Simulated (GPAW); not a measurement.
The system is Mo2C.

```
Mo C
1.0
     3.05605    0.00000    0.00000
    -1.52802    2.64662    0.00000
     0.00000    0.00000    4.63896
Mo C
2 1
Direct
  0.66667 0.33333 0.75023
  0.33333 0.66667 0.24977
  0.00000 0.00000 0.50000
```

The cell comes from a database or a generator and needn't be the stable form of this composition.

Program: GPAW 26.7.0. Alike in all runs: no spin polarisation; cell as given; smearing fermi-dirac 0.05 eV. Hardware: 1 thread of Arm Neoverse V1 (shared host).

Problem. Order these runs on this cell by their wall time, lowest first.
A. task band structure; level PBEsol+U; potentials or basis PAW data sets generated in the run's folder for this functional, pw; U Mo d U = 4 eV; k mesh 7 × 7 × 4; cutoff (eV) 800; maxiter 150; band path GMKGALHA,LM,KH; band points 60
B. task single point; level LDA; potentials or basis the program's PAW data sets (release 1.2.1) made for this functional, pw; k mesh 8 × 8 × 5; cutoff (eV) 600; maxiter 120; convergence default
C. task band structure; level r2SCAN; potentials or basis GPAW PAW data sets (gpaw-data 1.2.1), pw; k mesh 8 × 8 × 5; cutoff (eV) 800; maxiter 150; band path GMKGALHA,LM,KH; band points 100

Solution. B (33 s), A (73 s), C (230 s).

Caveats: U without spin polarisation on a metal has little footing (some runs); the U is typed as a test and isn't derived for this compound (some runs).

Not every run made on this cell is shown here.
